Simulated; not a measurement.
# As3Ir — ¹⁹³Ir nuclear quadrupole resonance

Cell: a Materials Project structure (computed, not necessarily an observed phase), atoms as given.

```cif
data_As3Ir
_symmetry_space_group_name_H-M 'Im-3'
_symmetry_Int_Tables_number 204
_cell_length_a 8.5186
_cell_length_b 8.5186
_cell_length_c 8.5186
_cell_angle_alpha 90.000
_cell_angle_beta 90.000
_cell_angle_gamma 90.000
loop_
_atom_site_label
_atom_site_type_symbol
_atom_site_symmetry_multiplicity
_atom_site_Wyckoff_symbol
_atom_site_fract_x
_atom_site_fract_y
_atom_site_fract_z
As As 24 g 0.3479 0.1451 0.0000
Ir Ir 8 c 0.2500 0.2500 0.2500
```

One atom of each set is listed; the run and its k-mesh use a cell of 16 atoms with edges of 7.38, 7.38, 7.38 Å.

The numbers come from a DFT calculation (r2SCAN, plane waves and PAW, scalar-relativistic, 500 eV cutoff, Γ-centred 5×5×5 k-points, Fermi–Dirac smearing 0.05 eV).

¹⁹³Ir: I = 3/2, Q = 751.0 mb (year-2017 value). Static lattice, zero field.

**Question.** At which frequencies do the ¹⁹³Ir NQR lines lie?

**Answer.** For I = 3/2 there is one line, ν = (|C_Q|/2)(1 + η²/3)^½.

```
site  atoms  V_zz (10²¹ V/m²)  C_Q (MHz)     η  line frequencies (MHz)
  Ir      4             -2.49      -45.2  0.00                    22.6
```

**Question.** And for ¹⁹¹Ir (I = 3/2, Q = 816.0 mb) on Ir?

**Answer.** C_Q scales with Q to -49.1 MHz, with lines at 24.6 MHz.

An axis of threefold or higher order runs through Ir, so V_zz lies along it and η is zero.

Spin–orbit coupling is left out, which by the program's warning shifts gradients at and beside heavy atoms such as Ir by some per cent, and by up to a factor of two. With a gap of 0.4 eV under a smearing of 0.05 eV the band edges are partly filled, so small gradients can hang on the smearing and the k-mesh.

The run took 75 s of wall time (75 s of CPU time) and 1.4 GiB at its peak, on 1 thread of Arm Neoverse V2 (aarch64; 8 cores open to the job, memory cap 2.5 GiB, no GPU), a shared host with a load of 0.6 a core.
